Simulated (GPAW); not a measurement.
The system is InAs.

```
In As
1.0
     4.31140    0.00000    0.00000
    -2.15570    3.73378    0.00000
     0.00000    0.00000    7.08879
In As
2 2
Direct
  0.33333 0.66667 0.00059
  0.66667 0.33333 0.50059
  0.33333 0.66667 0.37491
  0.66667 0.33333 0.87491
```

Measurements of this composition are mostly on another form, of space group No. 216.

| Quantity | Value |
| --- | --- |
| Program | GPAW 26.7.0 |
| Task | relaxation of cell and atoms |
| Functional | BLYP |
| Potentials or basis | PAW data sets generated in the run's folder for this functional |
| Cutoff | 600 eV |
| Basis | pw |
| k mesh | 7 × 7 × 4 |
| Occupations | fermi-dirac, width 0.05 eV |
| Spin | no spin polarisation |

At the start: pressure 4.7 GPa; volume 28.53 Å³/atom.

Question: Where does the relaxation end?

Answer: Over 18 steps the energy falls by 38.6 meV/atom and the volume is 31.36 Å³/atom (+9.9 %); space group P6_3mc (No. 186, to 0.05 Å).

The path:
```csv
step,energy change (eV),largest force (eV/Å),pressure (GPa),volume (Å³)
1,0.0000,0.0169,4.73,114.11
2,-0.0206,0.0131,4.35,114.84
3,-0.0558,0.0064,3.64,116.24
4,-0.0957,0.0014,2.70,118.25
5,-0.1297,0.0085,1.65,120.74
6,-0.1506,0.0128,0.61,123.57
7,-0.1531,0.0111,-0.36,126.57
8,-0.1532,0.0107,-0.36,126.55
9,-0.1533,0.0100,-0.35,126.52
10,-0.1534,0.0090,-0.33,126.47
11,-0.1535,0.0077,-0.31,126.41
12,-0.1536,0.0061,-0.29,126.33
13,-0.1538,0.0044,-0.26,126.23
14,-0.1539,0.0026,-0.23,126.13
15,-0.1541,0.0007,-0.19,126.00
16,-0.1542,0.0014,-0.14,125.84
17,-0.1543,0.0031,-0.08,125.66
18,-0.1543,0.0041,-0.02,125.45
```

Final structure:
```xyz
4
Lattice="4.4489 0.0000 0.0000 -2.2245 3.8529 0.0000 0.0000 0.0000 7.3189" Properties=species:S:1:pos:R:3 pbc="T T T"
In    0.0000    2.5686    0.0039
In    2.2245    1.2843    3.6634
As    0.0000    2.5686    2.7444
As    2.2245    1.2843    6.4039
```

Caveat: the real-space grid changes only in steps as the cell moves.

Run time: the BLYP cell relaxation behind this (4 atoms in its input) took 14 min on one thread of Arm Neoverse V2. The host was shared with other jobs, which can slow a run.
